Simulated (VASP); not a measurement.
Crystal: Cs2InAgCl6.

```
CELL_PARAMETERS angstrom
0.00000 5.23450 5.23450
5.23450 0.00000 5.23450
5.23450 5.23450 0.00000
ATOMIC_POSITIONS crystal
Cs 0.75000 0.75000 0.75000
Cs 0.25000 0.25000 0.25000
In 0.00000 0.00000 0.00000
Ag 0.50000 0.50000 0.50000
Cl 0.76021 0.76021 0.23979
Cl 0.23979 0.23979 0.76021
Cl 0.76021 0.23979 0.76021
Cl 0.23979 0.76021 0.76021
Cl 0.23979 0.76021 0.23979
Cl 0.76021 0.23979 0.23979
```

- Program: VASP 6.6.1
- Task: relaxation of cell and atoms
- Functional: PBEsol
- Dispersion: D3(BJ)
- Potentials or basis: VASP PAW PBE potentials, release 64 (Cs_sv, In_d, Ag, Cl)
- Cutoff: 600 eV
- k mesh: 4 × 4 × 4
- Occupations: fermi-dirac, width 0.05 eV
- Spin: no spin polarisation

At the start: pressure -1.5 GPa; volume 28.69 Å³/atom.

How do energy, volume and symmetry change on relaxing?

Over 6 steps the energy falls by 14.5 meV/atom and the volume is 26.97 Å³/atom (-6.0 %); space group Fm-3m (No. 225, to 0.05 Å).

Step by step:
| step | energy change (eV) | largest force (eV/Å) | pressure (GPa) | volume (Å³) |
| --- | --- | --- | --- | --- |
| 1 | 0.0000 | 0.3281 | -1.47 | 286.85 |
| 2 | -0.0962 | 0.3387 | -0.40 | 276.05 |
| 3 | -0.1167 | 0.3319 | 0.49 | 268.77 |
| 4 | -0.1437 | 0.0491 | 0.17 | 268.73 |
| 5 | -0.1444 | 0.0007 | 0.12 | 268.72 |
| 6 | -0.1447 | 0.0014 | -0.01 | 269.67 |

Final structure:
```
Cs In Ag Cl
1.0
     0.00000    5.12782    5.12782
     5.12782    0.00000    5.12782
     5.12782    5.12782    0.00000
Cs In Ag Cl
2 1 1 6
Direct
  0.75000 0.75000 0.75000
  0.25000 0.25000 0.25000
  0.00000 0.00000 0.00000
  0.50000 0.50000 0.50000
  0.75500 0.75500 0.24500
  0.24500 0.24500 0.75500
  0.75500 0.24500 0.75500
  0.24500 0.75500 0.75500
  0.24500 0.75500 0.24500
  0.75500 0.24500 0.24500
```

Caveat: the PAW data sets were made with another functional, which shifts forces and pressure a little.

The PBEsol+D3(BJ) cell relaxation behind this (10 atoms in its input) took 9.8 min on one MPI rank of Intel Xeon 6975P-C (Granite Rapids). Command: `mpirun -np 1 vasp_std > vasp.out`. The host was shared with other jobs.
